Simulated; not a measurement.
## GdSi2Rh2: band structure with LDA

GdSi2Rh2:

```
Gd Rh Si
1.0
    -2.02712    2.02712    5.00637
     2.02712   -2.02712    5.00637
     2.02712    2.02712   -5.00637
Gd Rh Si
1 2 2
Direct
  0.00000 0.00000 0.00000
  0.25000 0.75000 0.50000
  0.75000 0.25000 0.50000
  0.37687 0.37687 0.00000
  0.62313 0.62313 0.00000
```

The cell is a database's computed one.

```
Program                             : unnamed code
Task                                : band structure
Functional                          : LDA
Potentials or basis                 : built-in PAW
Cutoff                              : 420 eV (not typed: the program's choice for these potentials)
k mesh                              : 7 × 7 × 7
Occupations                         : fermi-dirac, width 0.05 eV
Spin                                : non-collinear spin, ferromagnetic start, spin-orbit coupling
Starting moments                    : [[4.041, 4.041, 4.041], [0.346, 0.346, 0.346], [0.346, 0.346, 0.346], [0.0, 0.0, 0.0], [0.0, 0.0, 0.0]] μB
Path                                : [["G", "X", "Y", "S", "G", "Z", "S1", "N", "P", "Y1", "Z"], ["X", "P"]]
Points for each segment of the path : 14
```

The pressure is -6.9 GPa, the largest force is 0.230 eV/Å and the band gap on the k mesh is none (metal or under the smearing width). The net moment is 7.04 μB per cell. The absolute moment is 7.07 μB per cell.

Forces on the atoms (eV/Å):
```
Gd   0.000  0.000  0.000
Rh   0.001 -0.001  0.000
Rh  -0.001  0.001  0.000
Si   0.000  0.000 -0.230
Si   0.000  0.000  0.230
```

Stress tensor (GPa, compression positive):
```
-7.02  0.00  0.00
 0.00 -7.02  0.00
 0.00  0.00 -6.63
```

Levels at the corners of the path, in eV from the Fermi level:
```tsv
point	band 57	band 58	band 59	band 60	band 61	band 62	band 63	band 64	band 65	band 66
Γ	-0.94	-0.76	-0.72	-0.68	-0.26	-0.03	-0.02	0.36	0.51	0.71
X	-1.77	-1.48	-1.48	-1.29	-1.23	0.44	0.55	0.57	0.66	0.71
Y	-1.83	-1.24	-1.10	-0.81	-0.66	0.44	0.54	0.58	0.65	0.72
S	-2.44	-0.11	-0.05	0.16	0.24	0.31	0.58	0.69	0.73	0.82
Γ	-0.94	-0.76	-0.72	-0.68	-0.26	-0.03	-0.02	0.36	0.51	0.71
Z	-0.24	-0.08	-0.04	-0.02	0.17	0.51	0.64	0.71	0.85	0.95
S1	-2.44	-0.11	-0.05	0.16	0.24	0.31	0.58	0.69	0.73	0.82
N	-2.05	-1.50	-1.32	-0.21	0.08	0.41	0.58	0.75	0.80	0.92
P	-1.79	-1.55	-1.49	-1.31	-1.24	0.49	0.59	0.65	0.66	0.67
Y1	-1.83	-1.24	-1.10	-0.81	-0.67	0.50	0.54	0.55	0.60	0.73
Z	-0.24	-0.08	-0.04	-0.02	0.17	0.51	0.64	0.71	0.85	0.95
X	-1.77	-1.48	-1.48	-1.29	-1.23	0.44	0.55	0.57	0.66	0.71
P	-1.79	-1.55	-1.49	-1.31	-1.24	0.49	0.59	0.65	0.66	0.67
```

Moments on the atoms (μB; x, y, z):
```
Gd  3.83 3.83 3.75
Rh  0.01 0.01 0.01
Rh  0.01 0.01 0.01
Si  0.00 0.00 0.00
Si  0.00 0.00 0.00
```

Run time: 4.3 min on 2 threads of Intel(R) Xeon(R) Platinum 8488C (Sapphire Rapids) (shared host), peak memory 1.4 GiB.

Caveat: without U or exact exchange the f levels are misplaced, which can close gaps and shift moments and volumes; the PAW data sets come from PBE, with cores solved anew for the run's functional, which leaves a small shift of forces and pressure; the thresholds are loose for stress. The state reached can hang on the start; a lower one may exist.
